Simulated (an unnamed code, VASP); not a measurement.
SnS in VASP and in the unnamed code

```
CELL_PARAMETERS angstrom
0.00000 2.88413 2.88413
2.88413 0.00000 2.88413
2.88413 2.88413 0.00000
ATOMIC_POSITIONS crystal
Sn 0.50000 0.50000 0.50000
S 0.00000 0.00000 0.00000
```

Alike in both runs: task relaxation of cell and atoms; functional PBE; k mesh 8 × 8 × 8; occupations gaussian, width 0.02 eV; no spin polarisation.

|  | VASP | unnamed code |
| --- | --- | --- |
| version | VASP 6.6.1 | unnamed code |
| potentials or method | VASP PAW PBE potentials, release 64 (Sn_d, S) | scalar-relativistic, plane waves, PAW |
| plane-wave cutoff (eV) | 600 | 420 |
| valence electrons in the cell | 20 | 20 |

|  | VASP | unnamed code | unnamed code less VASP |
| --- | --- | --- | --- |
| gap on the k mesh at the Fermi level, each at its own relaxed structure (eV) | 0.52 | 0.52 | -0.002 |
| relaxed volume (Å³/atom) | 24.94 | 24.95 | +0.018 |
| relaxed cell length with the largest relative difference (Å) | 4.132 | 4.133 | +0.0010 |
| energy change over the relaxation (meV/atom) | -7 | -7 | -0.1 |

Caveats: spin-orbit coupling is left out, which moves the levels of the heavy elements. A k mesh can miss the band edges. PBE usually gives volumes a little too large and moduli too small.

Time and hardware:

|  | VASP | unnamed code |
| --- | --- | --- |
| wall time | not given | 6.7 s |
| run on | 1 core | 1 thread |
| processor | Intel Xeon 6975P-C (Granite Rapids) | Arm Neoverse V1 |
| launch command | `mpirun -np 1 vasp_std > vasp.out` | `dft run input.yaml --threads 1 --pin off --max-ram 2560MiB --backend cpu --events-out ev --progress --plain --runs-dir out` |

Each run was timed once on a shared host, so it is rough. The unnamed code's time covers its whole relaxation, of 5 steps. The unnamed code was a development build. These times show the scale of the cost.
